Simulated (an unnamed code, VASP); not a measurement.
**One calculation of Li, two programs**

```
Li
1.0
     3.15194    0.00000    0.00000
    -1.57597    2.72966    0.00000
     0.00000    0.00000    5.16002
Li
2
Direct
  0.33333 0.66667 0.25000
  0.66667 0.33333 0.75000
```

Change from the starting cell: functional pbesol, volume scaled by 1.04, PAW files.

Alike in both runs: task electric field gradients; functional PBEsol; k mesh 15 × 15 × 8; occupations fermi-dirac, width 0.03 eV; no spin polarisation.

|  | VASP | unnamed code |
| --- | --- | --- |
| version | VASP 6.6.1 | unnamed code |
| potentials or method | VASP PAW PBE potentials, release 64 (Li_sv) | PAW with the unnamed code's default frozen-core files, scalar-relativistic |
| plane-wave cutoff (eV) | 520 | 420 |
| valence electrons in the cell | 6 | 6 |

|  | VASP | unnamed code | unnamed code less VASP |
| --- | --- | --- | --- |
| Vzz of the field gradient on the site that differs most (V/Å²) | 0.0 | 0.0 | 0.00 |

With one functional, cell and mesh, what is left measures potentials, basis and numerics.
